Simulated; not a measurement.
The system is HgPd (Potarite).

```
Hg Pd
1.0
     3.02600    0.00000    0.00000
     0.00000    3.02600    0.00000
     0.00000    0.00000    3.70200
Hg Pd
1 1
Direct
  0.00000 0.00000 0.00000
  0.50000 0.50000 0.50000
```

| Property | Result |
| --- | --- |
| Program | unnamed code |
| Task | single point |
| Functional | PBE |
| Potentials or basis | all-electron LAPW, scalar-relativistic |
| Cutoff | 255 eV (chosen from the basis error) |
| Basis error allowed | 0.001 eV/atom |
| k mesh | 9 × 9 × 7 |
| Occupations | fermi-dirac, width 0.05 eV |
| Spin | no spin polarisation |

On this cell: pressure 8.2 GPa; largest force under 0.003 eV/Å; band gap on the k mesh none (metal or under the smearing width).

The same run follows on a disturbed copy (atoms moved at random, drawn with an rms of 0.05 Å):

```
Hg Pd
1.0
     3.02600    0.00000    0.00000
     0.00000    3.02600    0.00000
     0.00000    0.00000    3.70200
Hg Pd
1 1
Direct
  0.00940 0.99761 0.00729
  0.51049 0.50795 0.49088
```

Question: What does the disturbed cell give?

Answer: The energy (extrapolated to zero smearing) moves by +8.4 meV/atom; pressure 8.6 GPa; largest force 0.501 eV/Å; band gap on the k mesh none (metal or under the smearing width).

Forces on the atoms (eV/Å):
```
Hg   0.015  0.145 -0.479
Pd  -0.015 -0.145  0.479
```

Stress tensor (GPa, compression positive):
```
 8.32  0.01 -0.03
 0.01  8.27 -0.24
-0.03 -0.24  9.19
```

Cost: of two timed runs behind this (PBE single point; inputs of 2 atoms), the shorter took 34 s of wall time and the longer 4.6 min, on one thread of Arm Neoverse V1. Launch command: `dft run input.yaml --threads 1 --pin off --max-ram 3072MiB --backend cpu --events-out ev --progress --plain --runs-dir out`. The hosts were shared with other jobs. The program was a development build.
